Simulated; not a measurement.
**NbB2 (P6/mmm): zero-pressure volume and bulk modulus with PBEsol**

One table from this session's results is given with a row withheld; the runs are named, their logs left out.

Computed with an electronic-structure code (DFT PBEsol, scalar-relativistic, plane waves, PAW, unless a step's input says otherwise).

1 further run of the same task is left out (set aside as unsound or not needed). Runs told in other sessions of the task aren't counted.

## Starting point

It takes space group P6/mmm (No. 191, hexagonal). The conventional cell has a = 3.074 Å, b = 3.074 Å, c = 3.346 Å, α = 90.00°, β = 90.00°, γ = 120.00°. Around Nb (site symmetry 6/mmm) lie 12 B at 2.44 Å. B (site symmetry -6m2) is surrounded by 3 B at 1.77 Å and 6 Nb at 2.44 Å.

As a file:

```xyz
3
Lattice="3.0743 0.0000 0.0000 -1.5371 2.6624 0.0000 0.0000 0.0000 3.3465" Properties=species:S:1:pos:R:3 pbc="T T T"
Nb    0.0000    0.0000    0.0000
B     0.0000    1.7749    1.6732
B     1.5371    0.8875    1.6732
```

At PBE, an earlier run found 5.11 GPa for this cell of 9.130 Å³/atom (8×8×8 mesh), a metal on this mesh. The cell is compressed at this level.

Set-up of the first run:

The input, input.yaml:

```yaml
crystal:
  lattice:
    - [3.0742534986, 0.0, 0.0]
    - [-1.5371267493, 2.6623816275, 0.0]
    - [0.0, 0.0, 3.3464934288]
  atoms:
    - { symbol: Nb, position: [0.0, 0.0, 0.0] }
    - { symbol: B, position: [0.3333333333, 0.6666666667, 0.5] }
    - { symbol: B, position: [0.6666666667, 0.3333333333, 0.5] }
basis:
  ecutwfc: 420
  ecutrho_ratio: 4
kpoints:
  mp_grid: { grid: [8, 8, 8] }
hamiltonian:
  xc: pbesol
scf:
  occupations: { method: gaussian, width: 0.05 }
output:
  forces: true
  stress: true
  eigenvalues: true
relax:
  f_tol: 0.02
  max_steps: 40
  cell: { stress_tol: 0.2, fix: [volume] }
```

Started as:

```console
$ dft run input.yaml --threads 4 --pin off --max-ram 8192MiB --backend cpu --events-out ev --progress --plain --runs-dir out
```

Steps of the session up to this table: At the given cell; Stepping to 9.080 Å³/atom; Stepping to 9.105 Å³/atom; Volume × 0.98 of the new zero; Volume × 1.02 of the new zero; Volume × 0.96 of the new zero; Volume × 1.04 of the new zero.

One table of the session follows, with a row left open; its other results are not shown here.

It belongs to the step «Energy and pressure against volume». 

| volume (Å³/atom) | energy (meV/atom) | pressure (GPa) |
| --- | --- | --- |
| 8.740 | 14.59 | 13.25 |
| 8.922 | 3.54 | 6.29 |
| 9.105 | 0.00 | -0.01 |
| 9.287 | ? | ? |
| 9.469 | 12.75 | -10.88 |

Estimate the missing values for volume (Å³/atom) = 9.287.

Worked estimate for «energy (meV/atom)». A straight line through the neighbours (9.105, 0.00) and (9.469, 12.75) gives 0.00 + (12.75 − 0.00) × (9.287 − 9.105) / (9.469 − 9.105) = 6.38; a parabola fitted to 3 rows on both sides gives 3.08.

As computed: energy (meV/atom): 3.29; pressure (GPa): -5.72. In «energy (meV/atom)» the line misses by +3.09 and the parabola by -0.21.

Wall times with 3 atoms in the input, where recorded: PBEsol fixed-volume relaxation (7 runs), 1.1 to 2 s each; PBE fixed-volume relaxation, 2.9 s. They ran on 4 threads of Arm Neoverse V1. The times give a sense of scale, and aren't a controlled comparison. The hosts were shared with other jobs. The program was a development build.
